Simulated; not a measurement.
## Calculated ²³Na NMR of the central transition for Na3BP2

Cell: a COD entry, ions relaxed with PBE at fixed cell.

Space group P2_1/c (No. 14); a = 6.9947, b = 9.2789, c = 9.1590 Å, β = 111.03°.

```csv
site,Wyckoff,site symmetry,x,y,z
Na1,4e,1,0.7368,0.7843,0.3177
Na5,4e,1,0.7785,0.0251,0.6102
Na9,4e,1,0.7578,0.4315,0.5236
B,4e,1,0.2258,0.6712,0.1823
P17,4e,1,0.4467,0.5591,0.2317
P21,4e,1,0.9986,0.7768,0.1359
```

One atom of each set is listed.

Level of theory: DFT, PBE, plane waves and PAW, scalar-relativistic, 420 eV cutoff, Γ-centred 5×3×4 k-points, Fermi–Dirac smearing 0.02 eV.

²³Na has I = 3/2 and Q = 104.0 mb (Pyykkö 2018); at 35.2 T its Larmor frequency is ν₀ = 396.7 MHz. Only the quadrupole interaction is simulated: positions count from each site's isotropic chemical shift, and J coupling is left out, as are shift anisotropy and dipolar coupling, which fast spinning averages.

The Na sites: Na1 (4 atoms; 4 P at 2.82–2.89 Å); Na5 (4 atoms; 4 P at 2.94–3.16 Å, 1 B at 2.99 Å; also 2 B at 3.41–3.47 Å, 2 Na at 3.42–3.51 Å); Na9 (4 atoms; 2 B at 2.82–3.09 Å, 5 P at 2.98–3.54 Å; also 8 Na at 3.70–3.86 Å).

Fitted components of the simulated spectrum:

```json
{"component": "A", "|C_Q| (MHz)": "1.01", "η": "0.44"}
{"component": "B", "|C_Q| (MHz)": "1.85", "η": "0.31"}
{"component": "C", "|C_Q| (MHz)": "2.17", "η": "0.86"}
```

Question: Which site most likely gives which component?

Answer: By the calculation, A is Na1, B is Na5, C is Na9. Like point charges on the first shell alone (each adding as 1/d³) would give the same order, so the shape of the shell goes a long way to explain it.

The relaxation (4 steps) took 3.5 min of wall time (3.5 min of CPU time) and 1.4 GiB at its peak, on 1 thread of Intel Xeon Platinum 8488C (Sapphire Rapids) (x86_64; 16 cores open to the job, memory cap 3.0 GiB, no GPU), a shared host with a load of 0.5 a core.
